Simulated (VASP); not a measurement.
# SrO: a run that fails (gap renormalisation by electron-phonon coupling)

SrO, Fm-3m (no. 225), 2 atoms in the cell. PBEsol, electron-phonon self-energy by perturbation theory (Fan-Migdal and Debye-Waller); PAW potentials Sr_sv, O (PBE set).

INCAR.step1:
```
SYSTEM = SrO
ALGO     = Normal         ! electronic algorithm
EDIFF    = 1E-8           ! SCF threshold, eV
EDIFFG   = -0.001         ! ionic threshold
EFERMI   = MIDGAP       
ENCUT    = 520            ! plane-wave cutoff, eV
GGA      = PS             ! functional
IBRION   = 2              ! ionic algorithm
ISIF     = 3              ! what is computed and relaxed
ISMEAR   = 0              ! smearing method
LASPH    = .TRUE.         ! aspherical terms in the spheres
LCHARG   = .FALSE.        ! write CHGCAR
LREAL    = .FALSE.        ! projectors in reciprocal space
LWAVE    = .FALSE.        ! write WAVECAR
NELM     = 100            ! most SCF steps
NSW      = 60             ! ionic steps
PREC     = Accurate       ! precision mode
SIGMA    = 0.01           ! smearing width, eV
```

INCAR.step2, as INCAR.step1 but for:
```
- EDIFFG = -0.001
- IBRION = 2
- ISIF = 3
- NSW = 60
+ LEPSILON = .TRUE.
```

INCAR.step3:
```
SYSTEM = SrO
ALGO     = Normal         ! electronic algorithm
EDIFF    = 1E-6           ! SCF threshold, eV
EFERMI   = MIDGAP       
ELPH_POT_GENERATE= .TRUE.       
ELPH_POT_LATTICE= 0.0000000000 2.5669320786 2.5669320786 2.5669320786 0.0000000000 2.5669320786 2.5669320786 2.5669320786 0.0000000000
ENCUT    = 520            ! plane-wave cutoff, eV
GGA      = PS             ! functional
IBRION   = 6              ! ionic algorithm
ISMEAR   = 0              ! smearing method
KPAR     = 2            
LASPH    = .TRUE.         ! aspherical terms in the spheres
LCHARG   = .FALSE.        ! write CHGCAR
LREAL    = .FALSE.        ! projectors in reciprocal space
LWAVE    = .FALSE.        ! write WAVECAR
NELM     = 100            ! most SCF steps
NFREE    = 2            
NSW      = 1              ! ionic steps
PHON_BORN_CHARGES= 2.45897 0.00000 0.00000 0.00000 2.45897 0.00000 0.00000 0.00000 2.45897 -2.45897 0.00000 0.00000 0.00000 -2.45897 0.00000 0.00000 0.00000 -2.45897
PHON_DIELECTRIC= 3.88589 0.00000 0.00000 0.00000 3.88589 0.00000 0.00000 0.00000 3.88589
POTIM    = 0.015          ! step
PREC     = Accurate       ! precision mode
SIGMA    = 0.01           ! smearing width, eV
```

INCAR.step4:
```
SYSTEM = SrO
ALGO     = Normal         ! electronic algorithm
EDIFF    = 1E-8           ! SCF threshold, eV
EFERMI   = MIDGAP       
ELPH_IGNORE_IMAG_PHONONS= .TRUE.       
ELPH_MODE= RENORM       
ELPH_NBANDS= -2           
ELPH_SELFEN_DELTA= 0.01         
ELPH_SELFEN_TEMPS= 0 100 200 300 400 500 600
ENCUT    = 312            ! plane-wave cutoff, eV
ENCUTLR  = 50           
GGA      = PS             ! functional
ISMEAR   = 0              ! smearing method
KPAR     = 8            
KPOINTS_OPT_MODE= 2            
LASPH    = .TRUE.         ! aspherical terms in the spheres
LCHARG   = .FALSE.        ! write CHGCAR
LREAL    = .FALSE.        ! projectors in reciprocal space
LWAVE    = .FALSE.        ! write WAVECAR
NELM     = 100            ! most SCF steps
PREC     = Accurate       ! precision mode
SIGMA    = 0.01           ! smearing width, eV
```

KPOINTS.step1:
```
k-points
0
Gamma
  10 10 10
```

KPOINTS.step2:
```
k-points
0
Gamma
  11 11 11
```

KPOINTS.step3:
```
Automatic mesh
0
Gamma
  2 2 2
  0 0 0
```

KPOINTS.step4:
```
Automatic mesh
0
Gamma
  7 7 7
  0 0 0
```

KPOINTS_ELPH:
```
Automatic mesh
0
Gamma
  5 5 5
  0 0 0
```

POSCAR.step1:
```
SrO
1.0
    0.0000000000      2.5663000000      2.5663000000
    2.5663000000      0.0000000000      2.5663000000
    2.5663000000      2.5663000000      0.0000000000
Sr O
1 1
Direct
    0.5000000000      0.5000000000      0.5000000000
    0.0000000000      0.0000000000      0.0000000000
```

POSCAR.step2:
```
Sr O
 1.0000000000000000
     0.0000000000000000    2.5669320785761580    2.5669320785761580
     2.5669320785761580   -0.0000000000000000    2.5669320785761580
     2.5669320785761580    2.5669320785761580   -0.0000000000000000
 Sr  O
   1   1
Direct
  0.5000000000000000  0.5000000000000000  0.5000000000000000
  0.0000000000000000  0.0000000000000000 -0.0000000000000000
```

POSCAR.step3:
```
Sr O
 1.0000000000000000
     0.0000000000000000    5.1338641571523160    5.1338641571523160
     5.1338641571523160    0.0000000000000000    5.1338641571523160
     5.1338641571523160    5.1338641571523160    0.0000000000000000
 Sr  O
   8   8
Direct
  0.2500000000000000  0.2500000000000000  0.2500000000000000
  0.2500000000000001  0.2500000000000001  0.7500000000000000
  0.2500000000000001  0.7499999999999999  0.2499999999999999
  0.2500000000000002  0.7500000000000001  0.7499999999999998
  0.7499999999999999  0.2500000000000001  0.2499999999999999
  0.7500000000000000  0.2500000000000001  0.7499999999999999
  0.7500000000000000  0.7500000000000000  0.2500000000000001
  0.7500000000000000  0.7500000000000000  0.7500000000000000
  0.0000000000000000  0.0000000000000000 -0.0000000000000000
  0.0000000000000000  0.0000000000000000  0.4999999999999999
  0.0000000000000000  0.4999999999999999 -0.0000000000000000
  0.0000000000000000  0.5000000000000001  0.4999999999999999
  0.4999999999999999  0.0000000000000000 -0.0000000000000000
  0.5000000000000001  0.0000000000000000  0.4999999999999999
  0.4999999999999999  0.4999999999999999 -0.0000000000000000
  0.4999999999999999  0.4999999999999999  0.4999999999999999
```

Commands (each step's output is kept before the next begins):
```
cat potpaw_PBE.64/Sr_sv/POTCAR potpaw_PBE.64/O/POTCAR > POTCAR
cp INCAR.step1 INCAR
cp KPOINTS.step1 KPOINTS
cp POSCAR.step1 POSCAR
mpirun -np 8 vasp_std > vasp.out
cp CONTCAR POSCAR
cp INCAR.step2 INCAR
cp KPOINTS.step2 KPOINTS
cp POSCAR.step2 POSCAR
mpirun -np 8 vasp_std > vasp.out
cp INCAR.step3 INCAR
cp KPOINTS.step3 KPOINTS
cp POSCAR.step3 POSCAR
mpirun -np 8 vasp_std > vasp.out
cp CONTCAR_ELPH POSCAR
cp INCAR.step4 INCAR
cp KPOINTS.step4 KPOINTS
mpirun -np 8 vasp_std > vasp.out
```

OSZICAR:
```
N       E                     dE             d eps       ncg     rms          rms(c)
DAV:   1     0.462481012700E+02    0.46248E+02   -0.59566E+03   488   0.830E+02
DAV:   2    -0.120043363888E+02   -0.58252E+02   -0.52693E+02   676   0.194E+02
DAV:   3    -0.144513776438E+02   -0.24470E+01   -0.24358E+01   696   0.362E+01
DAV:   4    -0.144904174479E+02   -0.39040E-01   -0.39036E-01   620   0.355E+00
DAV:   5    -0.144907822380E+02   -0.36479E-03   -0.36479E-03   640   0.284E-01    0.175E+01
DAV:   6    -0.128962739329E+02    0.15945E+01   -0.67468E+00   548   0.191E+01    0.199E+01
DAV:   7    -0.127987114131E+02    0.97563E-01   -0.37519E-01   572   0.526E+00    0.117E+01
[... 3 lines left out ...]
DAV:  11    -0.127656373880E+02   -0.84593E-04   -0.91832E-05   540   0.878E-02    0.323E-02
DAV:  12    -0.127656450874E+02   -0.76994E-05   -0.11765E-05   704   0.288E-02    0.238E-02
DAV:  13    -0.127656434920E+02    0.15955E-05   -0.23727E-06   588   0.157E-02    0.278E-03
DAV:  14    -0.127656434493E+02    0.42623E-07   -0.42849E-07   728   0.487E-03    0.179E-03
DAV:  15    -0.127656434466E+02    0.27801E-08   -0.71055E-09   396   0.848E-04
   1 F= -.12765643E+02 E0= -.12765643E+02  d E =0.000000E+00
```

VASP's last message:
```
error: fft grid from phelel 28 28 28 different from wf 24 24 24
```

## What went wrong?

Cause: cutoff changed after the potential, grids differ.

Changes that mend it:
```
(step 4)
- ENCUT = 312
+ ENCUT = 520
```

Cost: 3 timed runs behind this (inputs of 2 atoms; 1 unconverged or failed) lasted 3.6 min to 4 h of wall time each, on 8 MPI ranks of Intel Xeon 6975P-C (Granite Rapids). The hosts were shared, so the times are rough.
